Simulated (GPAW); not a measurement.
# ZrN (Fm-3m) in GPAW: notebook, part 2 of 2

GPAW 26.7.0. The steps go on from the part before.

### Step 4. Equation of state, BLYP+D3(BJ)

File run.py:

```python
from ase.calculators.mixing import SumCalculator
from ase.eos import EquationOfState
from ase.io import Trajectory, read
from ase.units import GPa
from dftd3.ase import DFTD3
from gpaw import GPAW, PW, setup_paths

setup_paths.insert(0, '.')

atoms = read('ZrN.cif')

traj = Trajectory('eos.traj', 'w')
volumes, energies = [], []
for x in [0.94, 0.96, 0.98, 1.0, 1.02, 1.04, 1.06]:
    a = atoms.copy()
    a.set_cell(atoms.cell * x**(1 / 3), scale_atoms=True)
    calc = GPAW(mode=PW(800),
                xc='BLYP',
                kpts={'size': (8, 8, 8), 'gamma': True},
                occupations={'name': 'fermi-dirac', 'width': 0.05},
                nbands=19,
                convergence={'density': 1e-05, 'energy': 1e-05},
                eigensolver='davidson',
                maxiter=150,
                txt=f'eos-{x:.2f}.txt')
    a.calc = SumCalculator([calc, DFTD3(method='blyp', damping='d3bj')])
    energies.append(a.get_potential_energy())
    volumes.append(a.get_volume())
    p = -a.get_stress()[:3].mean() / GPa
    calc.write(f'eos-{x:.2f}.gpw')
    traj.write(a)
    print(f'{x:.2f} {volumes[-1]:10.4f} A^3 {energies[-1]:14.6f} eV {p:9.3f} GPa', flush=True)

v0, e0, B = EquationOfState(volumes, energies, eos='birchmurnaghan').fit()
print(f'V0 = {v0:.4f} A^3, E0 = {e0:.6f} eV, B0 = {B / GPa:.2f} GPa')
```

File ZrN.cif:

```cif
data_ZrN
_cell_length_a 3.25269119
_cell_length_b 3.25269119
_cell_length_c 3.25269119
_cell_angle_alpha 60.00000000
_cell_angle_beta 60.00000000
_cell_angle_gamma 60.00000000
_space_group_name_H-M_alt 'P1'
_space_group_name_Hall 'P 1'
_space_group_IT_number 1
loop_
_space_group_symop_operation_xyz
'x,y,z'
loop_
_atom_site_label
_atom_site_type_symbol
_atom_site_symmetry_multiplicity
_atom_site_Wyckoff_symbol
_atom_site_fract_x
_atom_site_fract_y
_atom_site_fract_z
_atom_site_occupancy
Zr1 Zr 1 a 0.5000000000 0.5000000000 0.5000000000 1
N1 N 1 a 0.0000000000 0.0000000000 0.0000000000 1
```

Potentials or basis: PAW data sets generated in the run's folder for this functional, pw.

The run is started by

```console
$ gpaw-setup -f BLYP N Zr
$ OMP_NUM_THREADS=1 python run.py
```

Log:

```text
__  _  _
 | _ |_)|_||  |
 |__||  | ||/\| - 26.7.0

Input parameters:
  mode=PW(ecut=800.0),
  convergence={'density': 1e-05, 'energy': 1e-05},
  eigensolver=Davidson(niter=2),
  kpts=MonkhorstPack(size=(8, 8, 8), gamma=True),
  maxiter=150,
  nbands=19,
  occupations=Occupations(name='fermi-dirac', width=0.05),
  xc=XC(name='BLYP')

Diagonalizing LCAO Hamiltonian
Converting LCAO to pw mode

                 Zr

       N

Atoms  # Å, Bohr magnetons
|   | symbol |        x |        y |        z |    initial magnetic moments |
|---|--------|----------|----------|----------|-----------------------------|
| 0 |     Zr | 3.186291 | 1.839606 | 1.300798 | ( 0.0000,  0.0000,  0.0000) |
| 1 |      N | 0.000000 | 0.000000 | 0.000000 | ( 0.0000,  0.0000,  0.0000) |

Unit cell  # Å
| periodic |        x |        y |        z |  lengths |    angles |
|----------|----------|----------|----------|----------|-----------|
|      yes | 3.186291 | 0.000000 | 0.000000 | 3.186291 | 60.000000 |
|      yes | 1.593146 | 2.759409 | 0.000000 | 3.186291 | 60.000000 |
|      yes | 1.593146 | 0.919803 | 2.601596 | 3.186291 | 60.000000 |

Number of symmetries: 48
Symmetry operations  # r_c * U_cc + t_c -> r_c
|    | kind |            matrix            |
|----|------|------------------------------|
|  0 |  σ   |  1, 0, 0,  1, 0,-1,  1,-1, 0 |
|  1 |  C2  |  1, 0, 0,  1,-1, 0,  1, 0,-1 |
|  2 |  E   |  1, 0, 0,  0, 1, 0,  0, 0, 1 |
|  3 |  σ   |  1, 0, 0,  0, 0, 1,  0, 1, 0 |
|  4 |  C4  |  1, 0,-1,  1, 0, 0,  1,-1, 0 |
|  5 |  S6  |  1, 0,-1,  1,-1, 0,  1, 0, 0 |
|  6 |  σ   |  1, 0,-1,  0, 1,-1,  0, 0,-1 |
|  7 |  C3  |  1, 0,-1,  0, 0,-1,  0, 1,-1 |
|  8 |  S6  |  1,-1, 0,  1, 0, 0,  1, 0,-1 |
|  9 |  C4  |  1,-1, 0,  1, 0,-1,  1, 0, 0 |
| 10 |  C3  |  1,-1, 0,  0,-1, 1,  0,-1, 0 |
| 11 |  σ   |  1,-1, 0,  0,-1, 0,  0,-1, 1 |
| 12 |  σ   |  0, 1, 0,  1, 0, 0,  0, 0, 1 |
| 13 |  C4  |  0, 1, 0,  0, 1,-1, -1, 1, 0 |
| 14 |  C3  |  0, 1, 0,  0, 0, 1,  1, 0, 0 |
| 15 |  S6  |  0, 1, 0, -1, 1, 0,  0, 1,-1 |
| 16 |  C2  |  0, 1,-1,  1, 0,-1,  0, 0,-1 |
| 17 |  σ   |  0, 1,-1,  0, 1, 0, -1, 1, 0 |
| 18 |  S4  |  0, 1,-1,  0, 0,-1,  1, 0,-1 |
| 19 |  C4  |  0, 1,-1, -1, 1, 0,  0, 1, 0 |
| 20 |  C3  |  0, 0, 1,  1, 0, 0,  0, 1, 0 |
| 21 |  σ   |  0, 0, 1,  0, 1, 0,  1, 0, 0 |
| 22 |  S6  |  0, 0, 1,  0,-1, 1, -1, 0, 1 |
| 23 |  C4  |  0, 0, 1, -1, 0, 1,  0,-1, 1 |
| 24 |  S4  |  0, 0,-1,  1, 0,-1,  0, 1,-1 |
| 25 |  C3  |  0, 0,-1,  0, 1,-1,  1, 0,-1 |
| 26 |  C2  |  0, 0,-1,  0,-1, 0, -1, 0, 0 |
| 27 |  S6  |  0, 0,-1, -1, 0, 0,  0,-1, 0 |
| 28 |  S4  |  0,-1, 1,  1,-1, 0,  0,-1, 0 |
| 29 |  C4  |  0,-1, 1,  0, 0, 1, -1, 0, 1 |
| 30 |  C2  |  0,-1, 1,  0,-1, 0,  1,-1, 0 |
| 31 |  σ   |  0,-1, 1, -1, 0, 1,  0, 0, 1 |
[... 99 lines left out ...]
    cutoffs:
      filter: 1.11  # [Å]
      core: 0.96  # [Å]
    projectors
    | kind |    occ | energy [eV] | rcut [Å] |
    |------|--------|-------------|----------|
    |   2s |  2.000 |     -18.447 |    0.603 |
    |   2p |  3.000 |      -7.063 |    0.529 |
    |    s |        |       8.764 |    0.603 |
    |    p |        |      20.148 |    0.529 |
    |    d |        |       0.000 |    0.577 |

    Using partial waves for N as LCAO basis

Reference energy: -99390.978732  # eV

eigensolver:
  Davidson
  Converge bands: occupied
  niter=2

density mixing:
  MSR1-Mixer
  Pratt-step length: 0.05
  Maximum mixing coefficient: 0.75
  Old densities: 10
  SVD Regularization: 0.005
  Good broyden scale: 1.0
  Trust region scale: 1.0
  Backstep threshold: 4.0
  History deletion threshold: 6.0
  Fourier metric: weight=20.0, sigma=0.015

occupation numbers:
  Fermi-Dirac:
    width: 0.0500  # eV

poisson solver:
  ecut: 6400.0  # eV

xc functional:
  name: BLYP with 2 nearest neighbor stencil

convergence criteria:
- Maximum integral of absolute [dens]ity change: 1e-05 electrons / valence electron
- Maximum [total energy] change in last 3 cyles: 1e-05 eV / valence electron
- Maximum integral of absolute [eigenst]ate change: 4e-08 eV^2 / valence electron
maximum number of iterations: 150

SCF iterations
|iter     | |      energy | eigst |  dens |
|---------|-|-------------|-------|-------|
|iter:   1| |  -19.935969 | +0.12 |       |
|iter:   2| |  -19.218425 | -1.03 | -0.85 |
|iter:   3| |  -17.614194 | -1.04 | -0.92 |
|iter:   4| |  -17.612060 | -2.54 | -1.61 |
|iter:   5| |  -17.616822 | -2.89 | -1.79 |
|iter:   6| |  -17.616652 | -4.64 | -2.71 |
|iter:   7| |  -17.616666c| -5.54 | -3.42 |
|iter:   8| |  -17.616668c| -6.51 | -4.03 |
|iter:   9| |  -17.616667c| -7.30 | -4.57 |
|iter:  10| |  -17.616667c| -8.60c| -5.43c|

Converged in 10 steps
Energy contributions relative to reference atoms: (reference = -99390.978732)

Energy contributions:
  Kinetic:          27.376663
  Coulomb:         -26.861864
  Zero:              0.388935
  External:          0.000000
  Xc:              -18.515716
  Entropy:          -0.009369
  Spinorbit:         0.000000
  ----------------------------
  Free energy:     -17.621352
  Extrapolated:    -17.616667

dipole moment: (-15.803153, -9.123955, -6.451610)  # |e|*Ang

Fermi level: 14.193
Eigenvalues  # (at kpt = [0.000, 0.000, 0.000])
| band index |      eig [eV] | occ [0-2] |
|------------|---------------|-----------|
|          0 |       -35.482 |     2.000 |
|        ... |               |           |
|          3 |       -13.024 |     2.000 |
|          4 |        -2.281 |     2.000 |
|          5 |        11.386 |     2.000 |
|          6 |        11.386 |     2.000 |
|          7 |        11.386 |     2.000 |
|          8 |        13.751 |     2.000 |
[... 8 lines left out ...]
|         17 |        39.167 |     0.000 |
|         18 |        40.018 |     0.000 |

No gap
No difference between direct/indirect transitions

Stress tensor  # eV/Ang^3
|         x |         y |         z |
|-----------|-----------|-----------|
| -0.141006 |  0.000000 | -0.000000 |
|  0.000000 | -0.141006 | -0.000000 |
| -0.000000 | -0.000000 | -0.141006 |

# Writing to eos-0.94.gpw (mode='')
```

stdout:

```text
0.94    22.8740 A^3     -19.700429 eV     7.194 GPa
0.96    23.3606 A^3     -19.714646 eV     1.313 GPa
0.98    23.8473 A^3     -19.713417 eV    -3.941 GPa
1.00    24.3340 A^3     -19.695693 eV    -8.660 GPa
1.02    24.8207 A^3     -19.664287 eV   -12.886 GPa
1.04    25.3074 A^3     -19.620889 eV   -16.664 GPa
1.06    25.7940 A^3     -19.566561 eV   -20.046 GPa
V0 = 23.5375 A^3, E0 = -19.716244 eV, B0 = 260.34 GPa
```

eos-0.96.txt:

```text
SCF iterations
|iter     | |      energy | eigst |  dens |
|---------|-|-------------|-------|-------|
|iter:   1| |  -19.975230 | +0.11 |       |
|iter:   2| |  -19.257423 | -1.03 | -0.85 |
|iter:   3| |  -17.674784 | -1.04 | -0.92 |
|iter:   4| |  -17.672164 | -2.51 | -1.61 |
|iter:   5| |  -17.676854 | -2.87 | -1.78 |
|iter:   6| |  -17.676648 | -4.64 | -2.69 |
[... 33 lines left out ...]
|          8 |        13.454 |     2.000 |
[... 8 lines left out ...]
|         17 |        39.029 |     0.000 |
|         18 |        39.325 |     0.000 |

No gap
No difference between direct/indirect transitions

Stress tensor  # eV/Ang^3
|         x |         y |         z |
|-----------|-----------|-----------|
| -0.100134 |  0.000000 | -0.000000 |
|  0.000000 | -0.100134 |  0.000000 |
| -0.000000 | -0.000000 | -0.100134 |

# Writing to eos-0.96.gpw (mode='')
```

Hardware: 1 thread of Intel Xeon 6975P-C (Granite Rapids), shared host.

What came out:

| Item | Value |
| --- | --- |
| Equilibrium volume | 11.77 Å³/atom |
| Bulk modulus | 260 GPa |
| Pressure derivative of the bulk modulus | 4.2 (rough: it moves with the points fitted) |

Energy against volume, from the lowest point:
| volume (Å³/atom) | energy (meV/atom) |
| --- | --- |
| 11.437 | 7.15 |
| 11.680 | 0.00 |
| 11.924 | 0.57 |
| 12.167 | 9.39 |
| 12.410 | 25.05 |
| 12.654 | 46.71 |
| 12.897 | 73.82 |

### Step 5. Summary

| level | potentials or basis | eigensolver | V0 of scaled cells (Å³/atom) | B0 (GPa) |
| --- | --- | --- | --- | --- |
| vdW-DF2 | GPAW PAW data sets (gpaw-data 1.2.1), pw | - | 12.80 | 218 |
| PBE | GPAW PAW data sets (gpaw-data 1.2.1), pw | - | 12.07 | 250 |
| BLYP+D3(BJ) | PAW data sets generated in the run's folder for this functional, pw | davidson | 11.77 | 260 |

Alike in all rows: task equation of state; no spin polarisation; cell as given; k mesh 8 × 8 × 8; cutoff (eV) 800; smearing fermi-dirac 0.05 eV.

Caveats: the PAW data sets were made with another functional, which shifts forces and pressure a little (some runs).

Absolute energies hang on the potentials; compare differences alone.
